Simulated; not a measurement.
CaH₂CClO₃: do the settings matter for the field gradients?

Cell: a computed structure from the Materials Project (it need not be an observed phase).

Space group C2/m (No. 12); a = 9.8447, b = 7.4992, c = 7.1015 Å, β = 130.89°.

```csv
site,Wyckoff,site symmetry,x,y,z
Ca,4i,m,0.1366,0.0000,0.3911
H,8j,1,0.4088,0.7678,0.9703
C,4h,2,0.5000,0.1039,0.5000
Cl,4i,m,0.7620,0.0000,0.1303
O11,8j,1,0.3885,0.1797,0.5073
O15,4g,2,0.5000,0.6860,0.0000
```

One atom of each set is listed; the run and its k-mesh use a cell of 16 atoms with edges of 6.19, 6.19, 7.10 Å.

Reference run. Computed with an electronic-structure code: DFT, PBE, plane waves and PAW, scalar-relativistic, 420 eV cutoff, Γ-centred 6×6×6 k-points, Fermi–Dirac smearing 0.05 eV.

(1) The input is changed as follows: `basis.ecutwfc`: not typed → 40.4 Ry; `scf.lower_state_search`: not typed → standard. What happens to V_zz (10²¹ V/m²) and η?

## Answers

(1) 

| site | V_zz reference | η reference | V_zz changed | η changed |
| --- | --- | --- | --- | --- |
| Ca | 1.00 | 0.19 | 1.00 | 0.19 |
| H | 3.41 | 0.10 | 3.37 | 0.10 |
| C | 3.27 | 0.38 | 3.29 | 0.38 |
| Cl | 2.01 | 0.60 | 2.01 | 0.59 |
| O11 | -12.05 | 0.58 | -12.08 | 0.58 |
| O15 | -12.49 | 0.87 | -12.50 | 0.87 |

The largest change of V_zz is on H, from 3.41 to 3.37. In per cent, |V_zz| changes by 0 on Ca, -1 on H, +1 on C, 0 on Cl, 0 on O (all sites that start above 0.5). SCF iterations: 7 and 7.

On the reference run: The lattice is static: at room temperature water may turn and average the couplings of its hydrogen.

Time and hardware: of two timed runs behind this (inputs of 16 atoms), the shorter needed 35 s of wall time and the longer 46 s, on one thread of Intel Xeon 6975P-C (Granite Rapids). Launch command: `dft run input.yaml --threads 1 --pin off --max-ram 2560MiB --backend cpu --events-out ev --progress --plain --runs-dir out`. The hosts were shared, and the program was a development build.
